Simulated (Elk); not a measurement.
ZrCu: Fourier components of the all-electron density

```xyz
2
Lattice="3.2527 0.0000 0.0000 0.0000 3.2527 0.0000 0.0000 0.0000 3.2527" Properties=species:S:1:pos:R:3 pbc="T T T"
Zr    1.6263    1.6263    1.6263
Cu    0.0000    0.0000    0.0000
```

Atoms are numbered in the order listed.

Structure from Materials Project entry mp-2210 (possibly hypothetical), not relaxed further.

Spin polarisation is left out, and whether a magnetic state lies lower isn't shown here.

All numbers below come from DFT, PBE, all-electron APW+lo, Dirac cores, scalar-relativistic bands (Elk 11.2.3 with local patches).

The runs use a Γ-centred 9×9×9 k mesh, Fermi–Dirac smearing of 0.0816 eV, R·Kmax = 8 on the mean sphere radius, lmax = 10, no spin polarisation; no run of a second program bears this one out, and levels, gaps and moments can depend on Elk's basis and start.

|F| is in electrons for the cell listed above (2 atoms), for atoms at rest (no thermal factor, no anomalous dispersion); h k l refer to that cell's reciprocal vectors, one member of each set of equal d and |F|.

```
 h k l  count   d (Å)  sin θ/λ (1/Å)  F modulus (e)
 1 0 0      6  3.2527          0.154           8.51
0 1 -1     12  2.3000          0.217          52.99
1 1 -1      8  1.8779          0.266           7.72
 2 0 0      6  1.6263          0.307          46.20
 1 0 2     24  1.4546          0.344              ?
 1 1 2     24  1.3279          0.377          41.52
0 2 -2     12  1.1500          0.435          38.04
1 2 -2     24  1.0842          0.461           7.15
 0 3 0      6  1.0842          0.461           7.18
3 0 -1     24  1.0286          0.486              ?
 3 1 1     24  0.9807          0.510           7.16
2 -2 2      8  0.9390          0.533              ?
```

Fill in the row 3 0 -1.

|F| = 35.32 e.

Fill in the row 1 0 2.

|F| = 7.36 e.

Fill in the row 2 -2 2.

|F| = 33.07 e.

What is F(000)?

The number of electrons in the cell, 69.

Timing: the Elk run behind this (2 atoms in its input) took 63 s of wall time on one thread of Arm Neoverse N1. The command was `OMP_NUM_THREADS=1 elk`. The host was shared with other jobs.
